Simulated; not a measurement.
Input and command of a calculation (plane waves; scalar-relativistic PAW potentials unless the input names others):

```yaml
crystal:
  lattice:
    - [2.1436437733, 1.2376333096, 4.536124653]
    - [-2.1436437733, 1.2376333096, 4.536124653]
    - [0.0, -2.4752666192, 4.536124653]
  atoms:
    - { symbol: Li, position: [0.4036978837, 0.4036978837, 0.4036978837] }
    - { symbol: Li, position: [0.5963021163, 0.5963021163, 0.5963021163] }
    - { symbol: Li, position: [0.0, 0.0, 0.0] }
    - { symbol: Ga, position: [0.8010057684, 0.8010057684, 0.8010057684] }
    - { symbol: Ga, position: [0.1989942316, 0.1989942316, 0.1989942316] }
basis:
  ecutwfc: 500
kpoints:
  mp_grid: { grid: [12, 12, 12] }
hamiltonian:
  xc: r2scan
scf:
  occupations: { method: gaussian, width: 0.1 }
  max_iter: 3
output:
  forces: true
  eigenvalues: true
  stress: true
```

```bash
dft run input.yaml --threads 1 --pin off --max-ram 2560MiB --backend cpu --events-out ev --progress --plain --runs-dir out
```

Abridged log:
```
Basis set: ecut = 500 eV, 1841 PW (Γ), exchange–correlation on 160×160×160 points (64 copies of the dense FFT grid, shifted against one another)
Bands: 23, of which v1, the nominal top of the filled ones, is band 18 counted from 1 (17 counted from 0)
Symmetry: 12 space group operations
k-points: 189 of 1728
SCF iter   1: F=—  HF=-8197.669893 eV  |F-HF|=—  |Δ(HF+E_count)|=         —  Δρ=7.51e-3  dr2=3.81e-2  dr2_τ=6.76e-3  ethr=1.77e-3  ⟨swp⟩=3.5  Hψ=39253  notcnv=0
SCF iter   2: F=—  HF=-8197.702443 eV  |F-HF|=—  |Δ(HF+E_count)|=   3.25e-2  Δρ=2.49e-3  dr2=1.01e-2  dr2_τ=8.24e-5  ethr=1.09e-4  ⟨swp⟩=3.0  Hψ=26056  notcnv=0
SCF iter   3: F=—  HF=-8197.701923 eV  |F-HF|=—  |Δ(HF+E_count)|=   5.20e-4  Δρ=2.05e-3  dr2=6.58e-3  dr2_τ=2.05e-5  ethr=2.89e-5  ⟨swp⟩=3.0  Hψ=23167  notcnv=0
```

Q: What should be changed?

A: The fault is too few SCF iterations (scf.max_iter: not typed → 3, the first being the value of the sound run). Setting it back cures it. The log, from which this was withheld above, says: «Error: did not converge after 3 iterations: dr2 = 6.58e-3 (threshold 1.00e-7), under the density mixer `msr1`, which `scf.mixing.algorithm: auto` chose by the deck's other keys (type `scf.mixing.algorithm: msr1` to keep it); raise `scf.max_iter`, which need not help a stalled SCF, or adjust the mixing (`scf.mixing`) or, under a smearing, its width (`scf.occupations.width` …» The run stopped without converging. A reference run on usual settings, whose relaxation ended at this geometry, converged, and the end of its own relaxation has pressure 1.36 GPa, largest force 0.006 eV/Å, no gap on the mesh (its cell was held, or driven to that pressure on purpose).

It took 69 s on 1 thread of Intel(R) Xeon(R) Processor @ 2.50GHz (Skylake/Cascade Lake), on a shared host, peak memory 0.74 GiB.